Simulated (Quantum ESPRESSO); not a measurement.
# TiRu (Pm-3m) in Quantum ESPRESSO: reference runs

Aim: a first look at TiRu with PBE, on the cell as given and on a disturbed one.

Everything below comes from runs of Quantum ESPRESSO 7.5. Logs are shortened: lines on timing, memory, paths and dates and some standing lists are left out, and cuts for length are marked.

### Step 1. The crystal as given

It takes space group Pm-3m (No. 221, cubic). The conventional cell has a = 3.067 Å, b = 3.067 Å, c = 3.067 Å, α = 90.00°, β = 90.00°, γ = 90.00°. Ru (site symmetry m-3m) has 8 Ti at 2.66 Å as nearest neighbours. Ti (site symmetry m-3m) is surrounded by 8 Ru at 2.66 Å.

### Step 2. Single point, PBE

Contents of pw.in:

```
&CONTROL
  calculation = 'scf'
  prefix = 'pwscf'
  outdir = './tmp'
  pseudo_dir = './pseudo'
  tprnfor = .true.
  tstress = .true.
  disk_io = 'nowf'
/
&SYSTEM
  ibrav = 0
  nat = 2
  ntyp = 2
  ecutwfc = 60
  ecutrho = 440
  nbnd = 21
  occupations = 'smearing'
  smearing = 'fd'
  degauss = 0.00367493
/
&ELECTRONS
  conv_thr = 4d-10
  electron_maxstep = 120
  mixing_beta = 0.5
/
ATOMIC_SPECIES
Ru   101.0700 Ru_ONCV_PBE-1.0.oncvpsp.upf
Ti    47.8670 ti_pbe_v1.4.uspp.F.UPF
CELL_PARAMETERS angstrom
   3.0670000000    0.0000000000    0.0000000000
   0.0000000000    3.0670000000    0.0000000000
   0.0000000000    0.0000000000    3.0670000000
ATOMIC_POSITIONS crystal
Ru     0.0000000000    0.0000000000    0.0000000000
Ti     0.5000000000    0.5000000000    0.5000000000
K_POINTS automatic
9 9 9 0 0 0
```

Potentials or basis: SSSP 1.3 efficiency PBE.

Launch:

```sh
$ OMP_NUM_THREADS=1 pw.x -in pw.in > pw.out
```

pw.out:

```text
This program is part of the open-source Quantum ESPRESSO suite
     for quantum simulation of materials; please cite
[... 9 lines left out ...]
     --------------------
     sticks:   dense  smooth     PW     G-vecs:    dense   smooth      PW
     Sum        1185     641    193                30551    12197    2103

     Using Slab Decomposition

     bravais-lattice index     =            0
     lattice parameter (alat)  =       5.7958  a.u.
     unit-cell volume          =     194.6874 (a.u.)^3
     number of atoms/cell      =            2
     number of atomic types    =            2
     number of electrons       =        28.00
     number of Kohn-Sham states=           21
     kinetic-energy cutoff     =      60.0000  Ry
     charge density cutoff     =     440.0000  Ry
     scf convergence threshold =      4.0E-10
     mixing beta               =       0.5000
     number of iterations used =            8  plain     mixing
     Exchange-correlation=  SLA  PW   PBX  PBC
                           (   1   4   3   4   0   0   0)

     celldm(1)=   5.795790  celldm(2)=   0.000000  celldm(3)=   0.000000
     celldm(4)=   0.000000  celldm(5)=   0.000000  celldm(6)=   0.000000

     crystal axes: (cart. coord. in units of alat)
               a(1) = (   1.000000   0.000000   0.000000 )
               a(2) = (   0.000000   1.000000   0.000000 )
               a(3) = (   0.000000   0.000000   1.000000 )

     reciprocal axes: (cart. coord. in units 2 pi/alat)
               b(1) = (  1.000000  0.000000  0.000000 )
               b(2) = (  0.000000  1.000000  0.000000 )
               b(3) = (  0.000000  0.000000  1.000000 )

     PseudoPot. # 1 for Ru read from file:
     Ru_ONCV_PBE-1.0.oncvpsp.upf
     Pseudo is Norm-conserving, Zval = 16.0
     Generated using ONCVPSP code by D. R. Hamann
     Using radial grid of 1458 points,  6 beta functions with:
                l(1) =   0
                l(2) =   0
                l(3) =   1
                l(4) =   1
                l(5) =   2
                l(6) =   2

     PseudoPot. # 2 for Ti read from file:
     ti_pbe_v1.4.uspp.F.UPF
     Pseudo is Ultrasoft + core correction, Zval = 12.0
     Generated by new atomic code, or converted to UPF format
     Using radial grid of  851 points,  6 beta functions with:
                l(1) =   0
                l(2) =   0
                l(3) =   1
                l(4) =   1
                l(5) =   2
                l(6) =   2
     Q(r) pseudized with  6 coefficients,  rinner =    1.000   1.000   1.000
                                                       1.000   1.000

     atomic species   valence    mass     pseudopotential
     Ru               16.00   101.07000     Ru( 1.00)
     Ti               12.00    47.86700     Ti( 1.00)

     48 Sym. Ops., with inversion, found

   Cartesian axes

     site n.     atom                  positions (alat units)
         1        Ru     tau(   1) = (   0.0000000   0.0000000   0.0000000  )
         2        Ti     tau(   2) = (   0.5000000   0.5000000   0.5000000  )

     number of k points=    35  Fermi-Dirac smearing, width (Ry)=  0.0037
                       cart. coord. in units 2pi/alat
        k(    1) = (   0.0000000   0.0000000   0.0000000), wk =   0.0027435
        k(    2) = (   0.0000000   0.0000000   0.1111111), wk =   0.0164609
        k(    3) = (   0.0000000   0.0000000   0.2222222), wk =   0.0164609
        k(    4) = (   0.0000000   0.0000000   0.3333333), wk =   0.0164609
        k(    5) = (   0.0000000   0.0000000   0.4444444), wk =   0.0164609
        k(    6) = (   0.0000000   0.1111111   0.1111111), wk =   0.0329218
[... 27 lines left out ...]
        k(   34) = (   0.3333333   0.4444444   0.4444444), wk =   0.0658436
        k(   35) = (   0.4444444   0.4444444   0.4444444), wk =   0.0219479

     Dense  grid:    30551 G-vectors     FFT dimensions: (  40,  40,  40)

     Smooth grid:    12197 G-vectors     FFT dimensions: (  30,  30,  30)

     Check: negative core charge=   -0.000004

     Initial potential from superposition of free atoms

     starting charge      26.9994, renormalised to      28.0000

     negative rho (up, down):  1.152E-03 0.000E+00
     Starting wfcs are   20 randomized atomic wfcs +    1 random wfcs

     Self-consistent Calculation

     iteration #  1     ecut=    60.00 Ry     beta= 0.50
     Davidson diagonalization with overlap
     ethr =  1.00E-02,  avg # of iterations =  3.3

     negative rho (up, down):  5.153E-04 0.000E+00

     total energy              =    -306.90268221 Ry
     estimated scf accuracy    <       1.88982918 Ry

     iteration #  2     ecut=    60.00 Ry     beta= 0.50
     Davidson diagonalization with overlap
     ethr =  6.75E-03,  avg # of iterations =  2.1

     negative rho (up, down):  6.064E-04 0.000E+00

     total energy              =    -307.50115938 Ry
     estimated scf accuracy    <       5.70935819 Ry

     iteration #  3     ecut=    60.00 Ry     beta= 0.50
     Davidson diagonalization with overlap
     ethr =  6.75E-03,  avg # of iterations =  2.0

     negative rho (up, down):  8.268E-04 0.000E+00

     total energy              =    -307.86794622 Ry
     estimated scf accuracy    <       0.30579854 Ry

     iteration #  4     ecut=    60.00 Ry     beta= 0.50
     Davidson diagonalization with overlap
     ethr =  1.09E-03,  avg # of iterations =  1.8

     negative rho (up, down):  6.025E-04 0.000E+00

     total energy              =    -307.90344214 Ry
     estimated scf accuracy    <       0.00676631 Ry

     iteration #  5     ecut=    60.00 Ry     beta= 0.50
     Davidson diagonalization with overlap
     ethr =  2.42E-05,  avg # of iterations =  3.1

     negative rho (up, down):  6.234E-04 0.000E+00

     total energy              =    -307.89679782 Ry
     estimated scf accuracy    <       0.05325032 Ry
[... 37 lines left out ...]
     iteration # 10     ecut=    60.00 Ry     beta= 0.50
     Davidson diagonalization with overlap
     ethr =  4.49E-08,  avg # of iterations =  1.1

     negative rho (up, down):  5.832E-04 0.000E+00

     total energy              =    -307.90593454 Ry
     estimated scf accuracy    <       0.00000287 Ry

     iteration # 11     ecut=    60.00 Ry     beta= 0.50
     Davidson diagonalization with overlap
     ethr =  1.02E-08,  avg # of iterations =  1.0

     negative rho (up, down):  5.831E-04 0.000E+00

     total energy              =    -307.90593463 Ry
     estimated scf accuracy    <       0.00000029 Ry

     iteration # 12     ecut=    60.00 Ry     beta= 0.50
     Davidson diagonalization with overlap
     ethr =  1.02E-09,  avg # of iterations =  1.3

     negative rho (up, down):  5.831E-04 0.000E+00

     total energy              =    -307.90593464 Ry
     estimated scf accuracy    <       0.00000004 Ry

     iteration # 13     ecut=    60.00 Ry     beta= 0.50
     Davidson diagonalization with overlap
     ethr =  1.57E-10,  avg # of iterations =  1.3

     negative rho (up, down):  5.831E-04 0.000E+00

     End of self-consistent calculation

          k = 0.0000 0.0000 0.0000 (  1551 PWs)   bands (ev):

   -53.1903 -37.6432 -23.1287 -23.1287 -23.1287 -13.7737 -13.7737 -13.7737
    12.3152  14.5759  14.5759  18.0186  18.0186  18.0186  21.0251  21.0251
    22.7359  22.7359  22.7359  28.9387  28.9387

          k = 0.0000 0.0000 0.1111 (  1515 PWs)   bands (ev):

   -53.1889 -37.6412 -23.1447 -23.1263 -23.1263 -13.8034 -13.7741 -13.7741
    12.5700  14.6978  14.7622  17.9791  17.9791  18.1015  20.7967  21.1073
    22.3118  22.3118  22.6063  28.0422  29.6560

          k = 0.0000 0.0000 0.2222 (  1514 PWs)   bands (ev):

   -53.1855 -37.6364 -23.1848 -23.1203 -23.1203 -13.8780 -13.7751 -13.7751
    13.2797  15.0477  15.2570  17.8899  17.8899  18.3335  20.1831  21.3120
    21.4560  21.4560  22.2573  26.1686  31.3784

          k = 0.0000 0.0000 0.3333 (  1526 PWs)   bands (ev):

   -53.1816 -37.6309 -23.2301 -23.1134 -23.1134 -13.9619 -13.7763 -13.7763
    14.2538  15.5622  15.8697  17.8104  17.8104  18.6542  19.3794  20.6775
    20.6775  21.4943  21.8060  24.3313  33.5510

          k = 0.0000 0.0000 0.4444 (  1522 PWs)   bands (ev):

   -53.1790 -37.6273 -23.2595 -23.1088 -23.1088 -14.0161 -13.7770 -13.7770
    15.0598  16.0434  16.3103  17.7744  17.7744  18.7152  18.9206  20.2272
    20.2272  21.4353  21.4557  23.2728  35.7377

          k = 0.0000 0.1111 0.1111 (  1518 PWs)   bands (ev):

   -53.1876 -37.6392 -23.1458 -23.1396 -23.1240 -13.8099 -13.7957 -13.7741
    12.8139  14.8386  14.9217  17.8082  17.9150  18.2878  20.7830  21.0393
    21.7633  21.9120  22.7757  28.3875  29.0147

          k = 0.0000 0.1111 0.2222 (  1512 PWs)   bands (ev):

   -53.1842 -37.6341 -23.1844 -23.1372 -23.1182 -13.8764 -13.7996 -13.7741
    13.4857  15.1654  15.4104  17.6380  17.7728  18.4778  20.3493  21.0656
    21.1265  21.2391  22.6216  26.6277  30.3340

          k = 0.0000 0.1111 0.3333 (  1520 PWs)   bands (ev):

   -53.1803 -37.6282 -23.2306 -23.1319 -23.1115 -13.9564 -13.7989 -13.7742
    14.3873  15.6185  15.9848  17.5528  17.6765  18.4910  19.7145  20.5091
    20.7241  21.4814  22.1995  24.6449  32.1025
[... 133 lines left out ...]
          k = 0.2222 0.4444 0.4444 (  1533 PWs)   bands (ev):

   -53.1640 -37.5941 -23.2573 -23.2568 -23.1574 -13.9598 -13.9584 -13.8464
    15.1796  15.8508  16.2875  16.3259  18.8348  18.9789  20.3703  20.5142
    21.6629  22.3221  25.1299  25.6724  29.0027

          k = 0.3333 0.3333 0.3333 (  1532 PWs)   bands (ev):

   -53.1652 -37.5967 -23.2201 -23.2168 -23.2168 -13.9237 -13.9237 -13.9132
    15.7583  16.3134  16.3134  17.1045  17.3247  17.3247  20.7322  20.7322
    21.8486  21.8486  24.5018  28.5174  28.5174

          k = 0.3333 0.3333 0.4444 (  1520 PWs)   bands (ev):

   -53.1628 -37.5917 -23.2516 -23.2167 -23.2106 -13.9656 -13.9276 -13.9111
    15.6344  16.1934  16.2311  17.2509  17.2602  18.3521  20.4373  20.5703
    21.8089  22.2150  25.5873  26.8838  30.0985

          k = 0.3333 0.4444 0.4444 (  1531 PWs)   bands (ev):

   -53.1605 -37.5866 -23.2474 -23.2470 -23.2078 -13.9662 -13.9656 -13.9211
    15.6588  16.1437  16.1554  16.9976  18.3159  18.3325  20.2226  20.4325
    22.0436  22.3287  26.6148  27.3821  28.9971

          k = 0.4444 0.4444 0.4444 (  1538 PWs)   bands (ev):

   -53.1581 -37.5817 -23.2416 -23.2402 -23.2402 -13.9713 -13.9713 -13.9675
    15.9435  16.0813  16.0813  17.9858  17.9858  18.0203  20.1878  20.1878
    22.3423  22.3423  27.8901  29.1068  29.5226

     the Fermi energy is    19.4761 ev

!    total energy              =    -307.90593464 Ry
     estimated scf accuracy    <          2.3E-10 Ry
     smearing contrib. (-TS)   =      -0.00020178 Ry
     internal energy E=F+TS    =    -307.90573286 Ry

     The total energy is F=E-TS. E is the sum of the following terms:
     one-electron contribution =     -72.56897274 Ry
     hartree contribution      =      51.55927998 Ry
     xc contribution           =     -37.94595768 Ry
     ewald contribution        =    -248.95008243 Ry

     convergence has been achieved in  13 iterations

     negative rho (up, down):  5.831E-04 0.000E+00

     Forces acting on atoms (cartesian axes, Ry/au):

     atom    1 type  1   force =     0.00000000    0.00000000    0.00000000
     atom    2 type  2   force =     0.00000000    0.00000000    0.00000000

     Total force =     0.000000     Total SCF correction =     0.000000

     Computing stress (Cartesian axis) and pressure

     negative rho (up, down):  5.831E-04 0.000E+00
          total   stress  (Ry/bohr**3)                   (kbar)     P=       28.40
   0.00019306   0.00000000   0.00000000           28.40        0.00        0.00
   0.00000000   0.00019306   0.00000000            0.00       28.40        0.00
   0.00000000   0.00000000   0.00019306            0.00        0.00       28.40

=------------------------------------------------------------------------------=
   JOB DONE.
=------------------------------------------------------------------------------=
```

Run time: 22 s. Hardware: 1 thread of Arm Neoverse V1, shared host; peak memory 0.15 GiB.

What came out:

```yaml
Free_energy: -4189.2737 eV
Pressure: 2.8 GPa
Band_gap_on_the_k_mesh: none (metal or under the smearing width)
```

(Part 1 of 2 ends here.)
